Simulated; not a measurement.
## SiS₂ on a mismatched substrate

Method: DFT PBEsol, scalar-relativistic, plane waves, PAW. Run with 420 eV cutoff, 4×4×4 k-mesh, Gaussian smearing of 0.02 eV, no spin polarisation.

Reference structure (relaxed):

```xyz
12
Lattice="5.5001 0.0000 0.0000 0.0000 5.5001 0.0000 0.0000 0.0000 8.6084" Properties=species:S:1:pos:R:3 pbc="T T T"
Si    0.0000    0.0000    0.0000
Si    0.0000    2.7500    2.1521
Si    2.7500    2.7500    4.3042
Si    2.7500    0.0000    6.4563
S     1.2391    1.3750    1.0760
S     4.1250    1.5109    3.2281
S     4.2609    4.1250    1.0760
S     1.3750    3.9891    3.2281
S     3.9891    4.1250    5.3802
S     1.3750    4.2609    7.5323
S     1.5109    1.3750    5.3802
S     4.1250    1.2391    7.5323
```

The a-b plane is strained alike in both directions, as on a substrate, while c and the atoms relax within the symmetry that the strain leaves. Stress is positive in compression; energies are free energies at the smearing used, per atom.

| strain (%) | c (Å) | σ in plane (GPa) | ΔE (meV/atom) |
| --- | --- | --- | --- |
| -4.5 | 9.0518 | 0.96 | 5.92 |
| -3.0 | 8.9019 | 0.64 | 2.66 |
| -1.5 | 8.7531 | 0.33 | 0.69 |
| +0.0 | 8.6084 | 0.01 | 0.00 |
| +1.5 | 8.4720 | -0.32 | 0.65 |
| +3.0 | 8.3389 | -0.66 | 2.72 |
| +4.5 | 8.2172 | -1.06 | 6.25 |

Q: Get the biaxial modulus twice, from the stresses and from the energies of the innermost pair.

A: From stress: M = −Δσ/Δε = (0.33 − (-0.32)) / 0.030 = 22 GPa. Two in-plane directions each store σε/2, so the energy density is Mε²: M = (mean ΔE)/(V ε²) = 0.67 meV / (21.701 Å³ × 0.015²) × 0.16022 GPa Å³/meV = 22 GPa. The two agree.

Q: How well does Mε², with M from the stresses, predict the outermost points?

A: 6.0 meV predicted against 5.9 computed at -4.5 %; 6.0 meV predicted against 6.2 computed at +4.5 %. The departures hold terms beyond second order and the noise of the energies.

Q: How does c respond, and up to what thickness can a film with 1 % or 2 % misfit stay coherent on a thick substrate?

A: c answers with ε_c = −1.09 ε. In an isotropic solid that ratio is 2ν/(1 − ν), so ν = r/(2 + r) = 0.35. A film of thickness h stores Mε²h per area, 2.2 mJ/m² per nm at 1 %. The Matthews–Blakeslee balance for pure edge misfit dislocations, h = b/(8πf(1 + ν)) × (ln(h/b) + 1), with b taken as the in-plane vector a = 5.50 Å, solved by iteration, gives 5.3 nm at f = 1 % and 1.7 nm at 2 %. This is an isotropic estimate in which the moduli cancel; the real Burgers vector, glide system, anisotropy and slow kinetics can shift it by a factor of a few, mostly upward.

Time and hardware: 14 of the runs behind this (inputs of 12 atoms) took 9 s to 1.9 min of wall time each (median 72 s), on one thread of Arm Neoverse V2 or Intel Xeon Platinum 8488C (Sapphire Rapids). Among them: PBEsol single point, 9 s; PBEsol cell relaxation (6 runs), 59 to 75 s each. Launch command: `dft run input.yaml --threads 1 --pin off --max-ram 2560MiB --backend cpu --events-out ev --progress --plain --runs-dir out`. Each time covers all that its run computed. The hosts were shared, so the times are rough. The program was a development build.
